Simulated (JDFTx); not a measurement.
**Co in JDFTx: the effect of fixed moment**

Co:

```
Co
1.0
     2.47200    0.00000    0.00000
    -1.23600    2.14081    0.00000
     0.00000    0.00000    4.02114
Co
2
Direct
  0.66667 0.33333 0.75000
  0.33333 0.66667 0.25000
```

Alike in all runs:

```yaml
Program: JDFTx 1.7.0 (patched build)
Task: single point
Functional: PBE
Potentials_or_basis: PseudoDojo-SR-PBE-0.5-standard with smoothed tails
Cutoff: 1306 eV
Density_cutoff: 10449 eV
k_mesh: 8 × 8 × 5
Occupations: fermi-dirac, width 0.05 eV
Spin: collinear spin, ferromagnetic start
Starting_moments: "[2.0, 2.0] μB"
```

```csv
fixed moment,energy over the lowest run (meV/atom),pressure (GPa)
1 μB,?,?
2 μB,104.8,-2.9
3 μB,0.0,3.2
4 μB,128.1,13.7
5 μB,707.0,29.5
```

What does the run with fixed moment 1 μB give?

Energy over the lowest run 205.1 meV/atom; pressure -5.9 GPa.

Worked out: A parabola through the other rows of the energy over the lowest run, of slope -661 meV/atom per muB there, extrapolates to 605.9 meV/atom, against the run's 205.1. A parabola through the other rows of the pressure, of slope -1.36 GPa per muB there, extrapolates to -3.9 GPa, against the run's -5.9.

Caveats: all runs use coarse meshes; the total moment is fixed, so each spin has its own Fermi level; the moment is held away from its start (some runs); the pressure on the cell as given is tens of GPa (some runs).

Run times: 5 timed runs behind this (PBE single point; inputs of 2 atoms) took 76 to 81 s of wall time each (median 79 s), on one thread of Intel Xeon Platinum 8488C (Sapphire Rapids). Launch command: `jdftx -c 1 -i Co.in -o Co.out`. The hosts were shared with other jobs.
